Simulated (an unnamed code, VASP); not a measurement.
MnS (Rambergite): VASP beside the unnamed code

```
Mn S
1.0
     3.38132    0.00000    0.00000
    -1.69066    2.92831    0.00000
     0.00000    0.00000    6.01444
Mn S
2 2
Cartesian
  0.0000 1.9522 0.0755
  1.6907 0.9761 3.0827
  0.0000 1.9522 2.2400
  1.6907 0.9761 5.2473
```

Alike in both runs: functional PBE; k mesh 12 × 12 × 6; occupations gaussian, width 0.05 eV; no spin polarisation.

The unnamed code relaxed the structure, and its values are those at the end. VASP's run is a single point on that final structure, the one shown.

|  | VASP | unnamed code |
| --- | --- | --- |
| version | VASP 6.6.1 | unnamed code |
| potentials or method | VASP PAW PBE potentials, release 64 (Mn_pv, S) | scalar-relativistic, plane waves, PAW |
| plane-wave cutoff (eV) | 520 | 420 |
| valence electrons in the cell | 38 | 42 |

```tsv
	VASP	unnamed code	unnamed code less VASP
gap on the k mesh at the Fermi level (eV)	none	none	-
pressure (GPa)	5.6	5.5	-0.15
```

A gap of «none» marks a metal or a gap that the smearing closes. The functional is the same, so the differences come from potentials, cutoffs and numerics. The two sets of potentials don't hold the same shells in valence.

Caveats: the run has no spin polarisation; semilocal functionals often make such compounds metallic where correlation or magnetic order opens a gap, which also shifts bond lengths. Spin polarisation is off, so any magnetic state and its effect on volume and gap are missing.

Time and hardware:

- unnamed code: 98 s of wall time on 1 thread of an Arm Neoverse N1, started by `dft run input.yaml --threads 1 --pin off --max-ram 2560MiB --backend cpu --events-out ev --progress --plain --runs-dir out`.

Each time is that of a single run on a shared host, so it is rough. The unnamed code's time covers its whole relaxation, of 5 steps. The unnamed code was a development build.
